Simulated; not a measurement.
# SiO2: pressure against volume

SiO2, R-3, a = 12.470 Å, c = 7.103 Å. This isn't the usual stable structure of the compound. The program: LDA, PAW, 420 eV, Γ-centred 6×6×6 mesh on 18 atoms, Gaussian smearing 0.02 eV; no spin polarisation. Shape and atoms are relaxed at each volume; pressure is positive in compression.

| V (Å³/atom) | P (GPa) |
| --- | --- |
| 15.588 | ? |
| 16.120 | 0.55 |
| 16.651 | 0.35 |
| 17.183 | 0.15 |
| 17.714 | -0.03 |
| 18.245 | -0.22 |
| 18.777 | -0.34 |
| 19.485 | -0.47 |

Problem. Take V0 = 17.714 Å³/atom, count pressures from its P0 = -0.03 GPa, fit the third-order Birch–Murnaghan form to the other rows, and predict the missing pressure.

Solution. With the Eulerian strain f = ½[(V0/V)^(2/3) − 1] and y = (P − P0)/[3f(1 + 2f)^(5/2)], the form is the line y = B0 + 1.5 B0 (B0′ − 4) f. Rows (f, y): 0.03244, 5.09; 0.02106, 5.43; 0.01025, 5.56; -0.00975, 6.82; -0.01905, 5.98; -0.03078, 5.59. Means f = 0.0006950, y = 5.7450; Σ(Δf)² = 0.003003, ΣΔfΔy = -0.03997; the slope is their ratio. y = 5.754 − 13.31 f GPa, so B0 = 5.8 GPa and B0′ = 4 + 2 × (-13.31)/(3 × 5.754) = 2.46. At V = 15.588, f = 0.04449, y = 5.162 and P = 0.82 GPa. The run gave 0.77 GPa, so the fit is 0.05 GPa too high, 4 % of the span of the series, against an rms of 0.02 GPa on the fitted rows. The row lies outside the fitted range. A fourth-order term fitted to the same rows gives P = 0.62 GPa at this row's volume (the line 0.82, the run 0.77), no gain: a miss of a few hundredths of a GPa is within the numerical scatter of the pressures, which also shows in y.

Cost: 8 runs of about 25 core-minutes in all, on Intel Xeon 6975P-C (Granite Rapids) (shared hosts).